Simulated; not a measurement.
Input and command of a calculation (plane waves; scalar-relativistic PAW potentials unless the input names others):

```yaml
crystal:
  lattice:
    - [6.2962727169, 0.0, 0.0]
    - [0.0, 6.2962727169, 0.0]
    - [0.0, 0.0, 6.2962727169]
  atoms:
    - { symbol: Zn, position: [0.5, 0.5, 0.0] }
    - { symbol: Zn, position: [0.5, 0.0, 0.5] }
    - { symbol: Zn, position: [0.0, 0.5, 0.5] }
    - { symbol: Zn, position: [0.0, 0.0, 0.0] }
    - { symbol: Se, position: [0.1094368709, 0.8905631291, 0.3905631291] }
    - { symbol: Se, position: [0.8905631291, 0.3905631291, 0.1094368709] }
    - { symbol: Se, position: [0.3905631291, 0.1094368709, 0.8905631291] }
    - { symbol: Se, position: [0.6094368709, 0.6094368709, 0.6094368709] }
    - { symbol: Se, position: [0.8905631291, 0.1094368709, 0.6094368709] }
    - { symbol: Se, position: [0.1094368709, 0.6094368709, 0.8905631291] }
    - { symbol: Se, position: [0.6094368709, 0.8905631291, 0.1094368709] }
    - { symbol: Se, position: [0.3905631291, 0.3905631291, 0.3905631291] }
kpoints:
  mp_grid: { grid: [4, 4, 4] }
hamiltonian:
  xc: revpbe
scf:
  occupations: { method: cold, width: 0.1 }
  mixing: { preconditioner: kerker }
output:
  forces: true
  eigenvalues: true
  stress: true
```

```bash
dft run input.yaml --threads 2 --pin off --max-ram 5120MiB --backend cpu --events-out ev --progress --plain --runs-dir out
```

Abridged log:
```
Basis set: ecut = 420 eV, 4945 PW (Γ), exchange–correlation on 90×90×90 points (8 copies of the dense FFT grid, shifted against one another)
Bands: 106, of which v1, the nominal top of the filled ones, is band 88 counted from 1 (87 counted from 0)
Symmetry: 24 space group operations
k-points: 11 of 64
SCF iter   1: F=—  HF=-57082.250626 eV  |F-HF|=—  |Δ(HF+E_count)|=         —  Δρ=3.31e-3  dr2=1.29e-2  ethr=1.77e-3  ⟨swp⟩=5.6  Hψ=4361  notcnv=0  defer=25
SCF iter   2: F=—  HF=-57082.248848 eV  |F-HF|=—  |Δ(HF+E_count)|=   1.78e-3  S|Δr|=   7.24e-9  Δρ=1.24e-3  dr2=3.10e-3  ethr=7.30e-6  ⟨swp⟩=2.0  Hψ=2303  notcnv=0  defer=32
SCF iter   3: F=—  HF=-57082.248704 eV  |F-HF|=—  |Δ(HF+E_count)|=   1.44e-4  S|Δr|=   2.75e-9  Δρ=9.90e-4  dr2=1.58e-3  ethr=1.76e-6  ⟨swp⟩=2.0  Hψ=1335  notcnv=0  defer=7
automatic band count: iteration 3 solves 102 bands in place of 106: the levels show a gap, and the empty bands left out lie too high to hold charge; the band table lists the bands solved (type scf.n_extra_bands for more)
SCF iter   4: F=—  HF=-57082.248722 eV  |F-HF|=—  |Δ(HF+E_count)|=   1.76e-5  S|Δr|=  6.30e-10  Δρ=1.79e-4  dr2=1.13e-4  ethr=8.98e-7  ⟨swp⟩=2.0  Hψ=1525  notcnv=0  defer=7
SCF iter   5: F=—  HF=-57082.248721 eV  |F-HF|=—  |Δ(HF+E_count)|=   1.42e-6  S|Δr|=  4.41e-12  Δρ=9.67e-5  dr2=3.34e-5  ethr=6.44e-8  ⟨swp⟩=2.0  Hψ=2014  notcnv=0  defer=7
SCF iter   6: F=—  HF=-57082.248686 eV  |F-HF|=—  |Δ(HF+E_count)|=   3.48e-5  S|Δr|=  1.58e-10  Δρ=2.37e-5  dr2=1.59e-6  ethr=1.90e-8  ⟨swp⟩=2.0  Hψ=1574  notcnv=0  defer=7
SCF iter   7: F=—  HF=-57082.248687 eV  |F-HF|=—  |Δ(HF+E_count)|=   1.38e-6  S|Δr|=  1.41e-10  Δρ=1.16e-5  dr2=3.45e-7  ethr=9.04e-10  ⟨swp⟩=2.0  Hψ=2014  notcnv=0  defer=7
SCF iter   8: F=-57082.248687 eV  HF=-57082.248687 eV  |F-HF|=3.35e-8  |Δ(HF+E_count)|=   3.58e-7  S|Δr|=  4.49e-11  Δρ=3.09e-6  dr2=3.20e-8  ethr=5.68e-11  ⟨swp⟩=8.7  Hψ=5346  notcnv=0
SCF 1 converged in 8 iterations: F = -57082.248687 eV  dr2 = 3.20e-8
SCF converged after 8 iterations
Stability not checked: this state was not tested for a lower state beside it, because cold or Methfessel-Paxton smearing, or corrected tetrahedra, fill the levels in a way that the test cannot read (fill_not_monotonic; see scf.lower_state_search)
Free energy (F): -57082.248687 eV
F+E_penalty+E_count: -57082.248687 eV  (lagrangian_ev)
Harris-Foulkes:  -57082.248687 eV  (|F-HF|=3.35e-8)
Internal energy: -57082.248687 eV  (E = F + TS)
E sigma→0 (E₀):  -57082.248687 eV
Fermi energy:    10.031621 eV
Step filling:    the computed levels leave a gap of 0.8520 eV = 8.5 smearing widths at the electron count; against every level under it full and every level over it empty, smearing changes F+E_penalty+E_count by +6.42e-10 meV and its σ→0 estimate by -3.28e-8 meV
--- Forces (eV/Å), atoms counted from 1 ---
  atom   1  Zn     0.00000000     0.00000000     0.00000000
  atom   2  Zn     0.00000000     0.00000000     0.00000000
  atom   3  Zn     0.00000000     0.00000000     0.00000000
  atom   4  Zn     0.00000000     0.00000000     0.00000000
  atom   5  Se    -0.00904510     0.00904510     0.00904510
  atom   6  Se     0.00904510     0.00904510    -0.00904510
  atom   7  Se     0.00904510    -0.00904510     0.00904510
  atom   8  Se    -0.00904510    -0.00904510    -0.00904510
  atom   9  Se     0.00904510    -0.00904510    -0.00904510
  atom  10  Se    -0.00904510    -0.00904510     0.00904510
  atom  11  Se    -0.00904510     0.00904510    -0.00904510
  atom  12  Se     0.00904510     0.00904510     0.00904510
--- Stress (GPa, compression-positive) ---
        3.650150       0.000000       0.000000
        0.000000       3.650150       0.000000
        0.000000       0.000000       3.650150
  P = ⅓ Tr σ = 3.6501 GPa (36.501 kbar)
```

Apart from outputs, empty bands and the relaxation, which only the reference makes, the input differs from a reference run on usual settings in hamiltonian.xc: "pbe" → "revpbe"; scf.mixing.preconditioner: not typed → "kerker"; scf.occupations.method: "gaussian" → "cold"; scf.occupations.width: 0.02 → 0.1; basis.ecutwfc: 420 → not typed. The reference, at the same geometry, ended its own course with pressure 1.99 GPa, largest force 0.001 eV/Å, gap on the mesh 0.80 eV. This run converged in 8 SCF iterations with a total energy on another zero, pressure 3.65 GPa, largest force 0.016 eV/Å, gap on the mesh 0.85 eV.

Time: 19 s on 2 threads of AMD EPYC (Zen 3) (shared host), peak memory 0.77 GiB.